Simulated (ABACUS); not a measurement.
The system is BiSe.

```
Bi Se
1.0
     0.00000    2.99500    2.99500
     2.99500    0.00000    2.99500
     2.99500    2.99500    0.00000
Bi Se
1 1
Direct
  0.00000 0.00000 0.00000
  0.50000 0.50000 0.50000
```

Measurements of this composition are mostly on another form, of space group No. 164.

Base run:

| Property | Result |
| --- | --- |
| Program | ABACUS 3.10.1 |
| Functional | PBE |
| Potentials or basis | PseudoDojo NC SR 0.4.1 PBE standard |
| Cutoff | 1361 eV |
| Density cutoff | 5442 eV |
| Basis | TZDP LCAO (the cutoffs set its grid) |
| k mesh | 8 × 8 × 8 |
| Occupations | fermi-dirac, width 0.05 eV |
| Spin | no spin polarisation |

Its results: band gap on the k mesh none (metal or under the smearing width); pressure 6.0 GPa.

Q: The run is repeated on the same cell with these changes: basis from TZDP LCAO (the cutoffs set its grid) to DZP LCAO (the cutoffs set its grid); orbital files from Bi Bi_confined-atom_8au_3s3p3d1f.orb, Se Se_confined-atom_7au_3s3p3d1f.orb to Bi Bi_confined-atom_8au_2s2p2d.orb, Se Se_confined-atom_7au_2s2p2d.orb. What comes out?

A: Band gap on the k mesh none (metal or under the smearing width); pressure 7.6 GPa.

Caveats: the atomic orbitals were generated for these runs and aren't a published set; spin-orbit coupling is left out, which moves the levels of the heavy elements; the basis of atomic orbitals isn't converged, which shifts pressures, moduli and gaps.

Of two timed runs behind this (PBE single point; inputs of 2 atoms), the shorter took 6 s of wall time and the longer 13 s, on 4 MPI ranks of AMD EPYC 7B13 (Zen 3). Launch command: `OMP_NUM_THREADS=1 mpirun -np 4 abacus > log`. The hosts were shared with other jobs.
